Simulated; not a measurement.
**Nb: equation of state, part 1 of 2**

Aim: scale the cell of Nb up and down at fixed shape and fractional positions, and get the equilibrium volume and bulk modulus with LAPW, PAW and all-electron datasets made for the crystal.

Computed with an electronic-structure code (DFT PBE, scalar-relativistic, unless a step's input says otherwise).

**What was measured.**

In body-centred cubic niobium, a metal bound largely by its 4d electrons, each atom has eight nearest neighbours and six more one cell edge away. X-ray diffraction on annealed rolled foil gives that edge as a = 3.301 Å [3]. EXAFS on an 8 µm foil treated in vacuum at 900 °C puts the two shells at 2.850 ± 0.005 and 3.289 ± 0.007 Å [1]. The second distance is 0.012 Å below the diffraction edge; vibration across the bond would lengthen an EXAFS distance, so it does not explain the difference. A static lattice should be smaller than one at room temperature, by roughly 0.005 Å from thermal expansion and a little more from zero-point motion.

The metallic Nb 3d₅/₂ level lies at 202.5 eV at 473 K, fitted as a weak component beneath native oxide [2].

The superconducting transition was measured here on films. Resistance gives 7.5 K for a sputtered layer on NbP, against a quoted bulk value of 9.3 K [4], and 8.36 ± 0.03 K for a film on sapphire with the radiation shield closed, or 8.00 K with it open [5]; the sensor sat near the sample and not on the film, so these two readings differ through thermometry rather than through the film itself. The quality factor of a niobium-coated microwave cavity indicates 9 K [6]. Disorder and dissolved oxygen, which both lower the transition temperature, may contribute to the film values below that of the bulk.

Sources

[1] "High-temperature treatments of niobium under high vacuum, dilute air- and nitro­gen-atmospheres as investigated by in situ X-ray absorption spectroscopy" (2021, doi:10.1107/S1600577520013557)
[2] "Selective thermal evolution of native oxide layer in Nb and Nb3Sn-coated SRF grade Nb: An in-situ angular XPS study" (2023, arXiv:2304.06112)
[3] "Mössbauer and X-ray Studies of Radiation-Induced Processes in Nb–Zr Alloys Implanted with 57Fe Ions" (2023, doi:10.3390/ma16103813)
[4] "Conductance spectra of (Nb, Pb, In)/NbP -- superconductor/Weyl semimetal junctions" (2019, arXiv:1908.07359)
[5] "Combined Raman spectroscopy and electrical transport measurements in ultra-high vacuum down to 3.7 K" (2024, arXiv:2410.03271)
[6] "Development and characterization of Nb3Sn/Al2O3 superconducting multilayers for particle accelerators" (2021, doi:10.1038/s41598-021-87119-9)

Compared below:

From “Pressure effects on the electronic structure and superconductivity of (TaNb)0.67(HfZrTi)0.33 high entropy alloy”, 2019, arxiv:1910.08312, for a bulk crystal of Nb: bulk modulus 169 GPa.

How close the calculation comes is told below.

**1. Starting point**

It takes space group Im-3m (No. 229, cubic). The conventional cell has a = 3.310 Å, b = 3.310 Å, c = 3.310 Å, α = 90.00°, β = 90.00°, γ = 90.00°. Nb (site symmetry m-3m) is surrounded by 8 Nb at 2.87 Å.

Structure file:

```cif
data_structure
_symmetry_space_group_name_H-M 'P 1'
_symmetry_Int_Tables_number 1
_cell_length_a 2.8664
_cell_length_b 2.8664
_cell_length_c 2.8664
_cell_angle_alpha 109.471
_cell_angle_beta 109.471
_cell_angle_gamma 109.471
_cell_volume 18.13
loop_
_atom_site_label
_atom_site_type_symbol
_atom_site_fract_x
_atom_site_fract_y
_atom_site_fract_z
_atom_site_occupancy
Nb1 Nb 0.00000 0.00000 0.00000 1
```

The structure (bcc type) was typed from a prototype and relaxed by PAW; whether it is the ground state wasn't tested.

**2. Volume × 0.96, LAPW**

input.yaml reads:

```yaml
crystal:
  lattice:
    - [-1.6325457, 1.6325457, 1.6325457]
    - [1.6325457, -1.6325457, 1.6325457]
    - [1.6325457, 1.6325457, -1.6325457]
  atoms:
    - { symbol: Nb, position: [0.0, 0.0, 0.0] }
kpoints:
  mp_grid: { grid: [16, 16, 16] }
scf:
  occupations: { method: fermi_dirac, width: 0.08 }
hamiltonian:
  xc: pbe
  pseudopotentials: { kind: all_electron, lapw: { basis_error: 0.001 } }
output:
  forces: true
  stress: true
  eigenvalues: true
```

The run is started by

```bash
$ dft run input.yaml --threads 1 --pin off --max-ram 2048MiB --backend cpu --events-out ev --progress --plain --runs-dir out
```

The program printed (excerpt; [...] marks lines left out):

```text
LAPW: plane waves up to 7.698 Å⁻¹, error target 1.0e-3 eV per atom; small_component_spin mean_spin; Nb in spheres of 1.414 Å, 29 of its electrons in bands, Dirac shells []
[...]
Pseudopotentials: kind: all_electron
Pseudopotential: Nb, LAPW, valence charge 29, Koelling and Harmon's equation, gaussian nucleus
Functional definition: PBE
[...]
Crystal: 1 atoms, lattice volume = 17.404 Å³
Basis set: ecut = 225.79911297017296 eV, 141 PW (Γ), exchange–correlation at level 2
Bands: 19, of which v1, the nominal top of the filled ones, is band 15 counted from 1 (14 counted from 0)
Symmetry: 48 space group operations
Space group: Im-3m (ITA 229), of the structure as read, at distance tolerance 2.6e-5 Å
k-points: 145 of 4096
[...]
SCF iter   1: F=—  HF=-103946.123736 eV  |F-HF|=—  |Δ(HF+E_count)|=         —  Δρ=4.19e-2  dr2=2.08e-1  ethr=7.13e-4  ⟨swp⟩=2.6  Hψ=17010  notcnv=0
[...]
the basis was enlarged: its passes take 266.9 KiB over the memory plan, 1 of 1 planned eigensolver slots
[...]
SCF iter   7: F=-103945.718615 eV  HF=-103945.718615 eV  |F-HF|=9.74e-9  |Δ(HF+E_count)|=   8.84e-7  Δρ=1.88e-5  dr2=2.40e-8  ethr=1.76e-8  ⟨swp⟩=2.0  Hψ=7942  notcnv=0
[...]
SCF converged after 7 iterations
Free energy (F): -103945.718615 eV
[...]
E sigma→0 (E₀):  -103945.704049 eV
Entropy (-TS):   -0.029133 eV (-29.133 meV/atom)
Fermi energy:    20.736105 eV
[...]
--- Forces (eV/Å), atoms counted from 1 ---
  atom   1  Nb    -0.00000000     0.00000000     0.00000000
[...]
--- Stress (GPa, compression-positive) ---
        7.503508      -0.000000       0.000000
       -0.000000       7.503508       0.000000
        0.000000       0.000000       7.503508
  P = ⅓ Tr σ = 7.5035 GPa (75.035 kbar)
--- Band table (eV; the first three rows and the last of 145) ---
  k-point 0: bands = ["-321.5995", "-321.5995", "-321.5995", "-171.1880", "-171.1880", "-171.1732", "-171.1732", "-171.1732", "-33.5670", "-8.8010", "-8.8010", "-8.8010", "14.7593", "21.0797", "21.0797", "21.0797", "24.1048", "24.1048", "34.9464"]
[...]
```

Wall time 8.2 s (1 thread, shared host).

This run gives: pressure 7.50 GPa; no gap.

**3. Volume × 0.96, PAW**

Changes to input.yaml since step 2:

```diff
@@ -13,3 +13,3 @@
   xc: pbe
-  pseudopotentials: { kind: all_electron, lapw: { basis_error: 0.001 } }
+  pseudopotentials: { kind: paw }
 output:
@@ -18 +18,6 @@
   eigenvalues: true
+  efg: { contact_densities: true }
+  write_density: true
+  write_potential: true
+  elf: true
+  volumetric_format: npy
```

The run is started by

```bash
$ dft run input.yaml --threads 1 --pin off --max-ram 2048MiB --backend cpu --events-out ev --progress --plain --runs-dir out
```

The program printed (excerpt; [...] marks lines left out):

```text
Nb: output.efg is read without spin–orbit coupling, which moves field gradients at and beside such atoms by some per cent and up to a factor of two; PAW files take it under magnetization.noncollinear and magnetization.spin_orbit
[...]
Pseudopotentials: kind: paw
Pseudopotential: Nb, paw, valence charge 13, recommended cutoff 420 eV (normal)
[... 1 set-up line as earlier in the session ...]
[...]
Crystal: 1 atoms, lattice volume = 17.404 Å³
Basis set: ecut = 420 eV, 321 PW (Γ), exchange–correlation on 40×40×40 points (8 copies of the dense FFT grid, shifted against one another)
Bands: 11, of which v1, the nominal top of the filled ones, is band 7 counted from 1 (6 counted from 0)
[... 2 set-up lines as earlier in the session ...]
k-points: 145 of 4096
[...]
SCF converged after 6 iterations
Free energy (F): -4552.283773 eV
[...]
E sigma→0 (E₀):  -4552.269202 eV
Entropy (-TS):   -0.029142 eV (-29.142 meV/atom)
Fermi energy:    18.507707 eV
[...]
--- Forces (eV/Å), atoms counted from 1 ---
  atom   1  Nb    -0.00000000    -0.00000000     0.00000000
[...]
--- Stress (GPa, compression-positive) ---
        7.505306       0.000000       0.000000
        0.000000       7.505306      -0.000000
        0.000000       0.000000       7.505306
  P = ⅓ Tr σ = 7.5053 GPa (75.053 kbar)
--- PAW observables at the nuclei: V_zz in 10²¹ V/m², potentials from the cell's mean, atoms counted from 1 ---
  atom   1  Nb V_zz =    +0.000000   η = 0.0000   by run symmetry: forbidden
            electrostatic potential = -6145.959144 V   contact ρ = 540927.460029 e/Å³
--- Band table (eV; the first three rows and the last of 145) ---
  k-point 0: bands = ["-35.7951", "-11.0301", "-11.0301", "-11.0301", "12.5307", "18.8499", "18.8499", "18.8499", "21.8743", "21.8743", "32.7200"]
[...]
```

Wall time 2.6 s (1 thread, shared host).

This run gives: pressure 7.51 GPa; no gap.

**4. Volume × 0.96, crystal datasets**

Changes to input.yaml since step 3:

```diff
@@ -13,3 +13,3 @@
   xc: pbe
-  pseudopotentials: { kind: paw }
+  pseudopotentials: { kind: all_electron, datasets: crystal }
 output:
@@ -19,5 +19 @@
   efg: { contact_densities: true }
-  write_density: true
-  write_potential: true
-  elf: true
-  volumetric_format: npy
```

The run is started by

```bash
$ dft run input.yaml --threads 1 --pin off --max-ram 2048MiB --backend cpu --events-out ev --progress --plain --runs-dir out
```

The program printed (excerpt; [...] marks lines left out):

```text
[...]
Nb: output.efg is read without spin–orbit coupling, which moves field gradients at and beside such atoms by some per cent and up to a factor of two; PAW files take it under magnetization.noncollinear and magnetization.spin_orbit
[...]
[... 1 set-up line as earlier in the session ...]
Pseudopotential: Nb, paw, valence charge 13, recommended cutoff 260 eV (normal), Koelling and Harmon's equation, gaussian nucleus
[... 1 set-up line as earlier in the session ...]
[...]
Crystal: 1 atoms, lattice volume = 17.404 Å³
Basis set: ecut = 260 eV, 177 PW (Γ), exchange–correlation on 30×30×30 points (8 copies of the dense FFT grid, shifted against one another)
Bands: 11, of which v1, the nominal top of the filled ones, is band 7 counted from 1 (6 counted from 0)
[... 2 set-up lines as earlier in the session ...]
k-points: 145 of 4096
[...]
In the spheres:  the bands' charges fall short by 1.3e-7 e at most (sound up to 1e-3)
Fermi energy:    20.736158 eV
[...]
  The terms above E_closure are by the made datasets' own strengths, without shells solved beside the bands.
--- Forces (eV/Å), atoms counted from 1 ---
  atom   1  Nb    -0.00000000    -0.00000000     0.00000000
[...]
--- Stress (GPa, compression-positive) ---
        7.506880       0.000000      -0.000000
        0.000000       7.506880       0.000000
        0.000000       0.000000       7.506880
  P = ⅓ Tr σ = 7.5069 GPa (75.069 kbar)
--- PAW observables at the nuclei: V_zz in 10²¹ V/m², potentials from the cell's mean, atoms counted from 1 ---
  atom   1  Nb V_zz =    +0.000000   η = 0.0000   by run symmetry: forbidden
            electrostatic potential = -6146.019399 V   contact ρ = 540987.436635 e/Å³
--- Band table (eV; the first three rows and the last of 145) ---
  k-point 0: bands = ["-33.5667", "-8.8008", "-8.8008", "-8.8008", "14.7594", "21.0798", "21.0798", "21.0798", "24.1049"]
[...]
```

Run time: 4.8 s. Hardware: 1 thread, shared host.

Result: pressure 7.51 GPa; no gap.

**5. Volume × 0.98, LAPW**

input.yaml reads:

```yaml
crystal:
  lattice:
    - [-1.6438049917, 1.6438049917, 1.6438049917]
    - [1.6438049917, -1.6438049917, 1.6438049917]
    - [1.6438049917, 1.6438049917, -1.6438049917]
  atoms:
    - { symbol: Nb, position: [0.0, 0.0, 0.0] }
kpoints:
  mp_grid: { grid: [16, 16, 16] }
scf:
  occupations: { method: fermi_dirac, width: 0.08 }
hamiltonian:
  xc: pbe
  pseudopotentials: { kind: all_electron, lapw: { basis_error: 0.001 } }
output:
  forces: true
  stress: true
  eigenvalues: true
```

The run is started by

```bash
$ dft run input.yaml --threads 1 --pin off --max-ram 2048MiB --backend cpu --events-out ev --progress --plain --runs-dir out
```

The program printed (excerpt; [...] marks lines left out):

```text
LAPW: plane waves up to 7.643 Å⁻¹, error target 1.0e-3 eV per atom; small_component_spin mean_spin; Nb in spheres of 1.424 Å, 29 of its electrons in bands, Dirac shells []
[...]
[... 3 set-up lines as earlier in the session ...]
[...]
Crystal: 1 atoms, lattice volume = 17.767 Å³
Basis set: ecut = 222.57510886909208 eV, 135 PW (Γ), exchange–correlation at level 2
Bands: 19, of which v1, the nominal top of the filled ones, is band 15 counted from 1 (14 counted from 0)
[... 2 set-up lines as earlier in the session ...]
k-points: 145 of 4096
[...]
SCF iter   1: F=—  HF=-103946.153272 eV  |F-HF|=—  |Δ(HF+E_count)|=         —  Δρ=4.18e-2  dr2=2.15e-1  ethr=7.37e-4  ⟨swp⟩=2.5  Hψ=16980  notcnv=0
[...]
SCF converged after 7 iterations
Free energy (F): -103945.731063 eV
[...]
E sigma→0 (E₀):  -103945.716051 eV
Entropy (-TS):   -0.030024 eV (-30.024 meV/atom)
Fermi energy:    20.257844 eV
[...]
--- Forces (eV/Å), atoms counted from 1 ---
  atom   1  Nb    -0.00000000     0.00000000    -0.00000000
[...]
--- Stress (GPa, compression-positive) ---
        3.564590      -0.000000       0.000000
       -0.000000       3.564590       0.000000
        0.000000       0.000000       3.564590
  P = ⅓ Tr σ = 3.5646 GPa (35.646 kbar)
--- Band table (eV; the first three rows and the last of 145) ---
  k-point 0: bands = ["-322.1497", "-322.1497", "-322.1497", "-171.7386", "-171.7386", "-171.7238", "-171.7238", "-171.7238", "-34.0702", "-9.3520", "-9.3520", "-9.3520", "14.3119", "20.6074", "20.6074", "20.6074", "23.5629", "23.5629", "34.4134"]
[...]
```

Run time: 8.5 s. Hardware: 1 thread, shared host.

In short: pressure 3.56 GPa; no gap.

**6. Volume × 0.98, PAW**

Changes to input.yaml since step 5:

```diff
@@ -13,3 +13,3 @@
   xc: pbe
-  pseudopotentials: { kind: all_electron, lapw: { basis_error: 0.001 } }
+  pseudopotentials: { kind: paw }
 output:
@@ -18 +18,6 @@
   eigenvalues: true
+  efg: { contact_densities: true }
+  write_density: true
+  write_potential: true
+  elf: true
+  volumetric_format: npy
```

The run is started by

```bash
$ dft run input.yaml --threads 1 --pin off --max-ram 2048MiB --backend cpu --events-out ev --progress --plain --runs-dir out
```

The program printed (excerpt; [...] marks lines left out):

```text
Nb: output.efg is read without spin–orbit coupling, which moves field gradients at and beside such atoms by some per cent and up to a factor of two; PAW files take it under magnetization.noncollinear and magnetization.spin_orbit
[...]
[... 3 set-up lines as earlier in the session ...]
[...]
Crystal: 1 atoms, lattice volume = 17.767 Å³
Basis set: ecut = 420 eV, 369 PW (Γ), exchange–correlation on 40×40×40 points (8 copies of the dense FFT grid, shifted against one another)
Bands: 11, of which v1, the nominal top of the filled ones, is band 7 counted from 1 (6 counted from 0)
[... 2 set-up lines as earlier in the session ...]
k-points: 145 of 4096
[...]
SCF converged after 6 iterations
Free energy (F): -4552.296231 eV
[...]
E sigma→0 (E₀):  -4552.281216 eV
Entropy (-TS):   -0.030031 eV (-30.031 meV/atom)
Fermi energy:    18.075323 eV
[...]
--- Forces (eV/Å), atoms counted from 1 ---
  atom   1  Nb    -0.00000000     0.00000000    -0.00000000
[...]
--- Stress (GPa, compression-positive) ---
        3.567300      -0.000000      -0.000000
        0.000000       3.567300      -0.000000
       -0.000000       0.000000       3.567300
  P = ⅓ Tr σ = 3.5673 GPa (35.673 kbar)
--- PAW observables at the nuclei: V_zz in 10²¹ V/m², potentials from the cell's mean, atoms counted from 1 ---
  atom   1  Nb V_zz =    -0.000000   η = 0.0000   by run symmetry: forbidden
            electrostatic potential = -6145.395859 V   contact ρ = 540926.639318 e/Å³
--- Band table (eV; the first three rows and the last of 145) ---
  k-point 0: bands = ["-36.2527", "-11.5354", "-11.5354", "-11.5354", "12.1291", "18.4236", "18.4236", "18.4236", "21.3783", "21.3783", "32.2319"]
[...]
```

It took 3 s on 1 thread, shared host.

In short: pressure 3.57 GPa; no gap.

**7. Volume × 1.02, LAPW**

input.yaml reads:

```yaml
crystal:
  lattice:
    - [-1.6658721214, 1.6658721214, 1.6658721214]
    - [1.6658721214, -1.6658721214, 1.6658721214]
    - [1.6658721214, 1.6658721214, -1.6658721214]
  atoms:
    - { symbol: Nb, position: [0.0, 0.0, 0.0] }
kpoints:
  mp_grid: { grid: [16, 16, 16] }
scf:
  occupations: { method: fermi_dirac, width: 0.08 }
hamiltonian:
  xc: pbe
  pseudopotentials: { kind: all_electron, lapw: { basis_error: 0.001 } }
output:
  forces: true
  stress: true
  eigenvalues: true
```

The run is started by

```bash
$ dft run input.yaml --threads 1 --pin off --max-ram 2048MiB --backend cpu --events-out ev --progress --plain --runs-dir out
```

The program printed (excerpt; [...] marks lines left out):

```text
LAPW: plane waves up to 7.537 Å⁻¹, error target 1.0e-3 eV per atom; small_component_spin mean_spin; Nb in spheres of 1.443 Å, 29 of its electrons in bands, Dirac shells []
[...]
[... 3 set-up lines as earlier in the session ...]
[...]
Crystal: 1 atoms, lattice volume = 18.492 Å³
Basis set: ecut = 216.42286812207007 eV, 135 PW (Γ), exchange–correlation at level 2
Bands: 19, of which v1, the nominal top of the filled ones, is band 15 counted from 1 (14 counted from 0)
[... 2 set-up lines as earlier in the session ...]
k-points: 145 of 4096
[...]
SCF iter   1: F=—  HF=-103946.187988 eV  |F-HF|=—  |Δ(HF+E_count)|=         —  Δρ=4.16e-2  dr2=2.29e-1  ethr=7.84e-4  ⟨swp⟩=2.5  Hψ=16957  notcnv=0
[...]
the basis was enlarged: its passes take 160.6 KiB over the memory plan, 1 of 1 planned eigensolver slots
[...]
SCF iter   7: F=-103945.731282 eV  HF=-103945.731282 eV  |F-HF|=1.11e-8  |Δ(HF+E_count)|=   9.39e-7  Δρ=2.10e-5  dr2=3.36e-8  ethr=2.07e-8  ⟨swp⟩=2.0  Hψ=7943  notcnv=0
[...]
SCF converged after 7 iterations
Free energy (F): -103945.731282 eV
[...]
E sigma→0 (E₀):  -103945.715320 eV
Entropy (-TS):   -0.031924 eV (-31.924 meV/atom)
Fermi energy:    19.354132 eV
[...]
--- Forces (eV/Å), atoms counted from 1 ---
  atom   1  Nb    -0.00000000     0.00000000     0.00000000
[...]
--- Stress (GPa, compression-positive) ---
       -3.248022      -0.000000      -0.000000
       -0.000000      -3.248022       0.000000
       -0.000000       0.000000      -3.248022
  P = ⅓ Tr σ = -3.2480 GPa (-32.480 kbar)
--- Band table (eV; the first three rows and the last of 145) ---
[... band rows left out ...]
[...]
```

Run time: 8.2 s. Hardware: 1 thread, shared host.

In short: pressure -3.25 GPa; no gap.

**8. Volume × 1.02, PAW**

Changes to input.yaml since step 7:

```diff
@@ -13,3 +13,3 @@
   xc: pbe
-  pseudopotentials: { kind: all_electron, lapw: { basis_error: 0.001 } }
+  pseudopotentials: { kind: paw }
 output:
@@ -18 +18,2 @@
   eigenvalues: true
+  efg: { contact_densities: true }
```

The run is started by

```bash
$ dft run input.yaml --threads 1 --pin off --max-ram 2048MiB --backend cpu --events-out ev --progress --plain --runs-dir out
```

The program printed (excerpt; [...] marks lines left out):

```text
Nb: output.efg is read without spin–orbit coupling, which moves field gradients at and beside such atoms by some per cent and up to a factor of two; PAW files take it under magnetization.noncollinear and magnetization.spin_orbit
[...]
[... 3 set-up lines as earlier in the session ...]
[...]
Crystal: 1 atoms, lattice volume = 18.492 Å³
Basis set: ecut = 420 eV, 369 PW (Γ), exchange–correlation on 40×40×40 points (8 copies of the dense FFT grid, shifted against one another)
Bands: 11, of which v1, the nominal top of the filled ones, is band 7 counted from 1 (6 counted from 0)
[... 2 set-up lines as earlier in the session ...]
k-points: 145 of 4096
[...]
SCF converged after 6 iterations
Free energy (F): -4552.296465 eV
[...]
E sigma→0 (E₀):  -4552.280500 eV
Entropy (-TS):   -0.031930 eV (-31.930 meV/atom)
Fermi energy:    17.257932 eV
[...]
--- Forces (eV/Å), atoms counted from 1 ---
  atom   1  Nb    -0.00000000    -0.00000000    -0.00000000
[...]
--- Stress (GPa, compression-positive) ---
       -3.243247      -0.000000       0.000000
       -0.000000      -3.243247       0.000000
        0.000000      -0.000000      -3.243247
  P = ⅓ Tr σ = -3.2432 GPa (-32.432 kbar)
--- PAW observables at the nuclei: V_zz in 10²¹ V/m², potentials from the cell's mean, atoms counted from 1 ---
  atom   1  Nb V_zz =    +0.000000   η = 0.0000   by run symmetry: forbidden
            electrostatic potential = -6144.329436 V   contact ρ = 540925.057836 e/Å³
--- Band table (eV; the first three rows and the last of 145) ---
  k-point 0: bands = ["-37.1254", "-12.4917", "-12.4917", "-12.4917", "11.3803", "17.6151", "17.6151", "17.6151", "20.4379", "20.4379", "31.3058"]
[...]
```

It took 2 s on 1 thread, shared host.

In short: pressure -3.24 GPa; no gap.

(Continued in part 2 of 2.)
